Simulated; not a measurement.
LaTe:

```
CELL_PARAMETERS angstrom
0.00000 3.21800 3.21800
3.21800 0.00000 3.21800
3.21800 3.21800 0.00000
ATOMIC_POSITIONS crystal
La 0.00000 0.00000 0.00000
Te 0.50000 0.50000 0.50000
```

| Property | Result |
| --- | --- |
| Program | unnamed code |
| Task | relaxation of cell and atoms |
| Functional | r2SCAN |
| Potentials or basis | built-in PAW |
| Cutoff | 500 eV (not typed: the program's choice for these potentials) |
| k mesh | 7 × 7 × 7 |
| Occupations | fermi-dirac, width 0.05 eV |
| Spin | no spin polarisation |
| Hubbard terms | La f U = 4 eV |

At the start: volume 33.32 Å³/atom.

**Question.** How do energy, volume and symmetry change on relaxing?

**Answer.** It ends after 5 steps and the volume is 34.61 Å³/atom (+3.9 %); space group Fm-3m (No. 225, to 0.05 Å).

Step by step:
| step | energy change (eV) | largest force (eV/Å) | volume (Å³) |
| --- | --- | --- | --- |
| 1 | 0.0000 | 0.0000 | 66.65 |
| 2 | -0.0057 | 0.0000 | 71.44 |
| 3 | -0.0179 | 0.0000 | 69.37 |
| 4 | -0.0179 | 0.0000 | 69.22 |
| 5 | -0.0184 | 0.0000 | 69.22 |

Final structure:
```yaml
crystal:
  lattice:
    - [0.00000, 3.25888, 3.25888]
    - [3.25888, 0.00000, 3.25888]
    - [3.25888, 3.25888, 0.00000]
  atoms:
    - { symbol: La, position: [0.00000, 0.00000, 0.00000] }
    - { symbol: Te, position: [0.50000, 0.50000, 0.50000] }
```

Caveat: the magnetic or orbital state may not be the lowest; the plane-wave basis is chosen anew once the cell has moved, so the energies of steps on either side of that aren't comparable; U without spin polarisation on a metal has little footing; the PAW data sets come from PBE, with cores solved anew for the run's functional, which leaves a small shift of forces and pressure; the U is typed as a test and isn't derived for this compound.

Timing: the r2SCAN+U cell relaxation behind this (2 atoms in its input) took 12 s of wall time on 2 threads of Intel Xeon Platinum 8559C (Emerald Rapids), with a peak memory of 0.73 GiB. Launch command: `dft run input.yaml --threads 2 --pin off --max-ram 5632MiB --backend cpu --events-out ev --progress --plain --runs-dir out`. The host was shared, so the time is rough. The program was a development build.
